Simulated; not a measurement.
The system is Ti2CCl2.

```
Ti Cl C
1.0
     3.23380    0.00000    0.00000
    -1.61690    2.80055    0.00000
     0.00000    0.00000    9.25703
Ti Cl C
2 2 1
Direct
  0.66667 0.33333 0.38248
  0.33333 0.66667 0.61752
  0.66667 0.33333 0.79975
  0.33333 0.66667 0.20025
  0.00000 0.00000 0.50000
```

The cell comes from a database or a generator and needn't be the stable form of this composition.

- Program: an electronic-structure code
- Task: single point
- Functional: PBE
- Potentials or basis: built-in PAW
- Cutoff: 420 eV (not typed: the program's choice for these potentials)
- k mesh: 9 × 9 × 3
- Occupations: fermi-dirac, width 0.05 eV
- Spin: no spin polarisation

On this cell: pressure -0.3 GPa; largest force 0.046 eV/Å; band gap on the k mesh none (metal or under the smearing width).

The same run follows on a disturbed copy (atoms moved at random, drawn with an rms of 0.05 Å):

```
Ti Cl C
1.0
     3.23380    0.00000    0.00000
    -1.61690    2.80055    0.00000
     0.00000    0.00000    9.25703
Ti Cl C
2 2 1
Direct
  0.66279 0.32991 0.38614
  0.32895 0.66497 0.61880
  0.65367 0.31781 0.79556
  0.31543 0.65306 0.20147
  0.98656 0.98626 0.49797
```

Question: What does the disturbed cell give?

Answer: The energy (extrapolated to zero smearing) moves by +6.7 meV/atom; pressure 0.9 GPa; largest force 0.692 eV/Å; band gap on the k mesh none (metal or under the smearing width).

Forces on the atoms (eV/Å):
```
Ti  -0.173 -0.273 -0.612
Ti  -0.078 -0.341 -0.346
Cl   0.016  0.139  0.357
Cl   0.083  0.069  0.134
C    0.153  0.406  0.466
```

Stress tensor (GPa, compression positive):
```
 0.31  0.03 -0.17
 0.03  0.57  0.18
-0.17  0.18  1.90
```

Caveats: semilocal functionals often make such compounds metallic where correlation or magnetic order opens a gap, which also shifts bond lengths; this functional lacks dispersion, which binds the layers, so the pressure and a relaxed spacing across them are unreliable (some runs).

Cost: of two timed runs behind this (PBE single point; inputs of 5 atoms), the shorter needed 2.8 s of wall time and the longer 12 s, on 2 threads of Arm Neoverse V1. Launch command: `dft run input.yaml --threads 2 --pin off --max-ram 5120MiB --backend cpu --events-out ev --progress --plain --runs-dir out`. The hosts were shared with other jobs. The program was a development build.
